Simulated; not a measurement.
# Ag3SI: optics inputs, tried as typed

Aim: run 2 optics inputs for Ag3SI as typed, and read from each log whether it ends well.

Computed with an electronic-structure code (plane waves, PAW; the settings change from run to run, as each input shows, unless a step's input says otherwise).

1 further run of the same task is left out (it didn't finish).

**1. The structure to begin with**

It takes space group R3 (No. 146, trigonal). The conventional cell has a = 6.921 Å, b = 6.921 Å, c = 8.545 Å, α = 90.00°, β = 90.00°, γ = 120.00°. Ag (site symmetry 1) has 2 S at 2.54 to 2.58 Å and 4 Ag at 3.01 to 3.14 Å and 2 I at 3.02 to 3.23 Å as nearest neighbours. S (site symmetry 3) has 6 Ag at 2.54 to 2.58 Å as nearest neighbours. Around I (site symmetry 3) lie 6 Ag at 3.02 to 3.23 Å.

Coordinates:

```xyz
5
Lattice="3.4603 1.9978 2.8484 -3.4603 1.9978 2.8484 0.0000 -3.9956 2.8484" Properties=species:S:1:pos:R:3 pbc="T T T"
Ag   -1.2230    2.7605    4.0976
Ag   -1.7792   -2.4394    4.0976
Ag    3.0022   -0.3211    4.0976
S     0.0000    0.0000    0.3071
I     0.0000    0.0000    4.2247
```

The cell was relaxed beforehand with r2SCAN; those runs aren't shown. No run includes spin-orbit coupling, which matters for I.


**2. Run 1**

The input, input.yaml:

```yaml
crystal:
  lattice:
    - [3.4602986733, 1.9978043705, 2.8483989406]
    - [-3.4602986733, 1.9978043705, 2.8483989406]
    - [0.0, -3.995608741, 2.8483989406]
  atoms:
    - { symbol: Ag, position: [0.5331030266, 0.8865355149, 0.018929932] }
    - { symbol: Ag, position: [0.018929932, 0.5331030266, 0.8865355149] }
    - { symbol: Ag, position: [0.8865355149, 0.018929932, 0.5331030266] }
    - { symbol: S, position: [0.0359335401, 0.0359335401, 0.0359335401] }
    - { symbol: I, position: [0.4943979865, 0.4943979865, 0.4943979865] }
kpoints:
  mp_grid: { grid: [2, 2, 2] }
hamiltonian:
  xc: r2scan
scf:
  occupations: { method: fixed }
output:
  optics:
    e_range: [0.5, 20]
    de: 0.05
    sigma: 0.4
    scissors: 1.5
    scheme: fermi_dirac
    bands: scf
```

On the command line:

```sh
> dft run input.yaml --threads 2 --pin off --max-ram 20275MiB --backend cpu --events-out ev --progress --plain --runs-dir out
```

The log of the run:

```text
Engine: dft, x86_64-unknown-linux-gnu
Pseudopotentials: kind: paw
Pseudopotential: Ag, paw, valence charge 19, recommended cutoff 500 eV (meta_gga), Ag.paw
Pseudopotential: S, paw, valence charge 6, recommended cutoff 500 eV (meta_gga), S.paw
Pseudopotential: I, paw, valence charge 17, recommended cutoff 500 eV (meta_gga), I.paw
Functional definition: r2SCAN
  parameter k0 = 0.174
  parameter k1 = 0.065
  parameter a1 = 4.9479
  exchange = r2scan_x(k0 = k0, k1 = k1, a1 = a1)
  correlation = r2scan_c
Crystal: 5 atoms, lattice volume = 118.146 Å³
Basis set: ecut = 500 eV, 2957 PW (Γ), exchange–correlation on 144×144×144 points (64 copies of the dense FFT grid, shifted against one another)
Bands: 48, of which v1, the nominal top of the filled ones, is band 40 counted from 1 (39 counted from 0)
Symmetry: 3 space group operations
Space group: R3 (ITA 146), of the structure as read, at distance tolerance 4.9e-5 Å
k-points: 4 of 8
Non-local potential: Ag, projectors of the file, l = 0: 3, l = 1: 2, l = 2: 2, l = 3: 1
Non-local potential: S, projectors of the file, l = 0: 2, l = 1: 2, l = 2: 2
Non-local potential: I, projectors of the file, l = 0: 2, l = 1: 2, l = 2: 2, l = 3: 2
PAW form: soft (Blöchl's): semilocal exchange-correlation on the pseudo side does not see the compensation charge
PAW frozen core: Ag, regenerated for the run's functional (the file was generated under x = pbe(κ = 0.804, μ = 0.2195149727645171), c = pbe(β = 0.06672455060314922))
PAW frozen core: S, regenerated for the run's functional (the file was generated under x = pbe(κ = 0.804, μ = 0.2195149727645171), c = pbe(β = 0.06672455060314922))
PAW frozen core: I, regenerated for the run's functional (the file was generated under x = pbe(κ = 0.804, μ = 0.2195149727645171), c = pbe(β = 0.06672455060314922))
PAW one-centre angular grid: Ag, 590 points (default); XC on 160 Gauss nodes
PAW one-centre angular grid: S, 302 points (default); XC on 160 Gauss nodes
PAW one-centre angular grid: I, 590 points (default); XC on 160 Gauss nodes
Initial density: superposition of atomic densities (neutral atoms: chi_scale 0, normalization atom), corrected by the library's trained network
Initial wavefunctions: pseudopotential atomic-orbital guess
Functional: x = r2scan, c = r2scan; τ floored in thin density (d = 2e-4 eV/Å³)
SCF iter   1: F=—  HF=-31246.205963 eV  |F-HF|=—  |Δ(HF+E_count)|=         —  Δρ=8.76e-3  dr2=7.67e-2  dr2_τ=1.66e-2  ethr=1.77e-3  ⟨swp⟩=5.0  Hψ=615  notcnv=0  defer=22
preconditioner: auto → Resta (q_TF=auto, 2.557 Å⁻¹)  ε∞=6.5  [insulator: Δε(μ)=1.049 eV  Ē_g=9.920 eV  n_scr=26 (ndim 8)  ℏωp=23.2 eV  f_vac=0.047  ε∞_Penn≈6.5]
SCF iter   2: F=—  HF=-31246.205326 eV  |F-HF|=—  |Δ(HF+E_count)|=   6.37e-4  Δρ=4.47e-3  dr2=1.64e-2  dr2_τ=2.15e-3  ethr=9.59e-5  ⟨swp⟩=2.0  Hψ=302  notcnv=0  defer=23
SCF iter   3: F=—  HF=-31246.207152 eV  |F-HF|=—  |Δ(HF+E_count)|=   1.83e-3  Δρ=1.58e-3  dr2=3.06e-3  dr2_τ=1.04e-4  ethr=2.05e-5  ⟨swp⟩=2.2  Hψ=194  notcnv=0  defer=22
SCF iter   4: F=—  HF=-31246.207163 eV  |F-HF|=—  |Δ(HF+E_count)|=   1.07e-5  Δρ=3.06e-4  dr2=8.79e-5  dr2_τ=5.02e-6  ethr=3.82e-6  ⟨swp⟩=2.0  Hψ=279  notcnv=0  defer=22
SCF iter   5: F=—  HF=-31246.207215 eV  |F-HF|=—  |Δ(HF+E_count)|=   5.27e-5  Δρ=7.45e-5  dr2=5.92e-6  dr2_τ=3.57e-7  ethr=1.10e-7  ⟨swp⟩=2.0  Hψ=273  notcnv=0  defer=22
SCF iter   6: F=—  HF=-31246.207226 eV  |F-HF|=—  |Δ(HF+E_count)|=   1.02e-5  Δρ=1.68e-5  dr2=4.52e-7  dr2_τ=1.52e-8  ethr=7.41e-9  ⟨swp⟩=2.0  Hψ=278  notcnv=0  defer=21
SCF iter   7: F=—  HF=-31246.207226 eV  |F-HF|=—  |Δ(HF+E_count)|=   1.90e-7  Δρ=4.27e-6  dr2=2.08e-8  dr2_τ=1.37e-9  ethr=5.65e-10  ⟨swp⟩=2.0  Hψ=289  notcnv=0  defer=21
SCF iter   8: F=—  HF=-31246.207226 eV  |F-HF|=—  |Δ(HF+E_count)|=   1.47e-8  Δρ=1.07e-6  dr2=1.38e-9  dr2_τ=1.64e-10  ethr=2.60e-11  ⟨swp⟩=2.0  Hψ=273  notcnv=0  defer=21
SCF iter   9: F=—  HF=-31246.207226 eV  |F-HF|=—  |Δ(HF+E_count)|=  8.59e-10  Δρ=3.21e-7  dr2=1.34e-10  dr2_τ=5.45e-12  ethr=1.73e-12  ⟨swp⟩=2.0  Hψ=287  notcnv=0  defer=21
SCF iter  10: F=-31246.207226 eV  HF=-31246.207226 eV  |F-HF|=7.28e-12  |Δ(HF+E_count)|=  8.00e-11  Δρ=9.90e-8  dr2=7.62e-12  dr2_τ=1.34e-12  ethr=1.00e-12  ⟨swp⟩=12.0  Hψ=903  notcnv=0
SCF 1 converged in 10 iterations: F = -31246.207226 eV  dr2 = 7.62e-12
Optics k sum: 0 of 4 k-points
[...]
NSCF: frozen V_eff on 1 k-points
NSCF: frozen V_eff on 1 k-points
NSCF: frozen V_eff on 1 k-points
SCF converged after 10 iterations
Free energy (F): -31246.207226 eV
Harris-Foulkes:  -31246.207226 eV  (|F-HF|=7.28e-12)
Internal energy: -31246.207226 eV  (E = F + TS)
E sigma→0 (E₀):  -31246.207226 eV
Fermi energy:    9.601129 eV
--- Per-component energies (eV) ---
  E_band       = -1427.185163
  E_kinetic    = 1880.719869
  E_local      = -10788.723897  (includes V_loc(G=0)·N_el)
  E_nonlocal   = 188.884496
  E_hartree    = 4982.087806
  E_xc         = -744.237627
  E_vxc        = -1017.072521  (∫ρ·V_xc dr)
  E_paw        = -17221.704471  (= ΣΔE_a)
  E_vpaw       = -1723.936923  (= ΣTr[D̂ρ^β])
  E_aug_tail   = 0.000154  (compensation charges beyond the density's cutoff)
  E_vtau       = 68.768053  (kinetic-family band-sum trace: ∫τ·v_τ [+ j·A + Jᵃ·Aᵃ] dr)
  E_ewald      = -9541.668911
  E_core_change = -1.564646  (= ΣΔE_core)
  E_smearing   = -0.000000  (= −TS)
  E_closure    = 0.000000  (closes the sum)
  Σ components = -31246.207226   (vs F -31246.207226, Δ=0.00e0)
--- Band table (eV) ---
  k-point 0: bands = ["-83.5446", "-83.5409", "-83.5409", "-46.2289", "-46.2129", "-46.2129", "-46.1955", "-46.1955", "-46.1893", "-46.1813", "-46.1813", "-46.1753", "-35.7887", "-35.7887", "-35.7830", "-35.7830", "-35.7825", "-3.5987", "-2.8525", "5.1596", "5.1596", "5.1732", "5.6592", "5.6592", "5.6679", "5.9758", "5.9887", "5.9887", "6.3956", "6.3956", "6.5196", "6.8040", "6.8040", "6.9908", "7.2991", "7.2991", "7.4439", "9.1133", "9.2511", "9.2511", "10.6458", "12.3974", "12.3974", "17.2390", "17.5669", "17.5669", "18.1324", "18.1324"]
  k-point 1: bands = ["-83.5440", "-83.5417", "-83.5406", "-46.2299", "-46.2154", "-46.2060", "-46.2008", "-46.1931", "-46.1911", "-46.1813", "-46.1807", "-46.1749", "-35.7887", "-35.7887", "-35.7830", "-35.7830", "-35.7825", "-3.2713", "-2.9703", "4.3990", "4.9093", "5.1455", "5.3123", "5.3871", "5.6322", "5.8007", "6.0588", "6.2993", "6.3443", "6.4380", "6.4878", "6.6624", "6.8019", "6.8612", "7.2614", "7.9553", "8.2645", "8.4266", "8.6060", "9.1192", "13.2521", "13.5232", "13.8230", "14.4325", "16.2672", "16.2990", "16.9157", "18.1326"]
  k-point 2: bands = ["-83.5435", "-83.5419", "-83.5409", "-46.2313", "-46.2115", "-46.2055", "-46.2042", "-46.1984", "-46.1866", "-46.1809", "-46.1801", "-46.1749", "-35.7887", "-35.7887", "-35.7830", "-35.7830", "-35.7825", "-3.1023", "-2.9052", "4.0638", "4.4380", "5.1658", "5.3829", "5.3954", "5.4885", "5.7973", "6.0936", "6.1801", "6.3356", "6.4745", "6.5542", "6.5861", "6.6592", "6.7626", "7.0685", "7.1267", "8.6368", "8.9134", "9.2865", "9.6011", "11.9149", "12.3797", "14.7818", "14.9958", "16.5858", "17.1065", "18.1988", "18.4844"]
  k-point 3: bands = ["-83.5429", "-83.5417", "-83.5417", "-46.2338", "-46.2111", "-46.2050", "-46.2050", "-46.1921", "-46.1921", "-46.1797", "-46.1797", "-46.1750", "-35.7887", "-35.7887", "-35.7830", "-35.7830", "-35.7825", "-2.9412", "-2.8680", "4.2229", "4.3712", "4.3712", "5.7408", "5.7408", "5.8698", "6.2066", "6.2066", "6.2555", "6.3844", "6.3844", "6.5085", "6.6100", "6.6100", "6.7560", "6.8969", "6.8969", "7.1058", "8.3056", "8.4386", "8.4386", "14.0006", "14.7470", "14.7470", "16.7524", "16.7524", "16.8862", "17.7289", "20.1803"]
```

Wall time 20 s (2 threads of AMD EPYC 7R13 (Zen 3), shared host); peak memory 1 GiB.

optics.tsv begins:

```
# eps_inf(xx yy zz) = 5.464743 5.464743 5.542894
# eps_inf_bands = summed_by_request
# eps_inf_summed_bands(xx yy zz) = 5.464743 5.464743 5.542894
# eps2_relative_error = 0.0020
# eps_inf_relative_error = 0.0037
# f_sum_n_eff(xx yy zz) = 16.572883 16.572883 16.194794 of n_electrons = 80.000000
# n_bands = 48
# valid_up_to_ev = 5.437807
# least_direct_gap_ev = 1.394628e0 at k(fractional) = 0.000000 0.000000 0.000000, k_point = 0, channel = 0, bands = 39 40 (counted from 0)
```

The dielectric function from optics.tsv (yy equals xx), one row in 2, cut at 5.4 eV, above which the bands summed leave lines out:

```tsv
E (eV)	ε₂ xx	ε₂ zz	ε₁ xx	ε₁ zz
0.95	0.01	0.01	5.61	5.70
1.05	0.01	0.01	5.65	5.73
1.15	0.02	0.01	5.69	5.77
1.25	0.02	0.02	5.73	5.82
1.35	0.03	0.02	5.78	5.87
1.45	0.04	0.03	5.83	5.92
1.55	0.05	0.04	5.89	5.99
1.65	0.06	0.05	5.96	6.05
1.75	0.08	0.06	6.03	6.13
1.85	0.10	0.08	6.11	6.21
1.95	0.13	0.10	6.19	6.31
2.05	0.16	0.13	6.29	6.40
2.15	0.20	0.17	6.39	6.51
2.25	0.25	0.21	6.49	6.63
2.35	0.31	0.26	6.60	6.75
2.45	0.38	0.33	6.72	6.89
2.55	0.47	0.41	6.83	7.03
2.65	0.57	0.50	6.95	7.18
2.75	0.68	0.62	7.07	7.33
2.85	0.80	0.75	7.19	7.48
2.95	0.94	0.90	7.30	7.64
3.05	1.09	1.07	7.41	7.79
3.15	1.26	1.27	7.51	7.94
3.25	1.43	1.49	7.61	8.08
3.35	1.62	1.73	7.70	8.21
3.45	1.82	2.00	7.79	8.33
3.55	2.03	2.29	7.87	8.44
3.65	2.25	2.60	7.94	8.52
3.75	2.50	2.94	8.00	8.58
3.85	2.75	3.30	8.04	8.61
3.95	3.03	3.67	8.07	8.60
4.05	3.31	4.06	8.08	8.55
4.15	3.61	4.45	8.06	8.47
4.25	3.91	4.84	8.02	8.33
4.35	4.22	5.22	7.94	8.15
4.45	4.52	5.59	7.84	7.93
4.55	4.82	5.92	7.70	7.67
4.65	5.10	6.23	7.54	7.36
4.75	5.36	6.50	7.35	7.03
4.85	5.60	6.72	7.15	6.68
4.95	5.81	6.90	6.93	6.31
5.05	6.01	7.02	6.69	5.93
5.15	6.17	7.10	6.46	5.56
5.25	6.31	7.14	6.22	5.20
5.35	6.43	7.13	5.99	4.85
```

[end of part 1 of 2]
